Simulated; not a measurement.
CuWO4: the effect of functional

The system is CuWO4.

```xyz
12
Lattice="4.6964 0.0000 0.0000 0.2075 4.8692 0.0000 0.7315 0.1348 5.7810" Properties=species:S:1:pos:R:3 pbc="T T T"
W     5.2777    1.4113    4.7722
W     0.3577    3.5926    1.0088
Cu    2.6622    1.1956    1.9534
Cu    2.9732    3.8083    3.8276
O     1.0932    0.2623    0.5573
O     4.5422    4.7417    5.2237
O     1.7404    0.5483    3.5501
O     3.8950    4.4557    2.2309
O     3.8228    2.1220    0.7116
O     1.8127    2.8819    5.0694
O     4.0892    2.1178    3.7253
O     1.5463    2.8862    2.0557
```

Alike in all runs:

* Program: an electronic-structure code
* Task: band structure
* Potentials or basis: all-electron LAPW, scalar-relativistic
* Cutoff: 587 eV (chosen from the basis error)
* Basis error allowed: 0.002 eV/atom
* k mesh: 6 × 6 × 5
* Occupations: fermi-dirac, width 0.05 eV
* Spin: no spin polarisation

**Question.** One run gave: pressure -6.1 GPa; largest force 3.00 eV/Å. Which functional did it use?
A. LDA
B. r2SCAN
C. PBEsol

**Answer.** A.

```tsv
functional	pressure (GPa)	largest force (eV/Å)
LDA	-6.1	3.00
PBEsol	-0.1	3.02
r2SCAN	0.2	3.12
```

Caveats: the run has no spin polarisation; forces of over 1 eV/Å show positions far from the minimum, so gaps and moduli don't describe the material at rest.

Runs at the PBE level aren't shown here.

Wall time of the runs with 12 atoms in the input: PBEsol band structure, 2.1 min; LDA band structure, 2.1 min; r2SCAN band structure, 2.2 min. They ran on 8 threads of Intel Xeon 6975P-C (Granite Rapids). Each time covers all that its run computed. The hosts were shared, and the program was a development build.
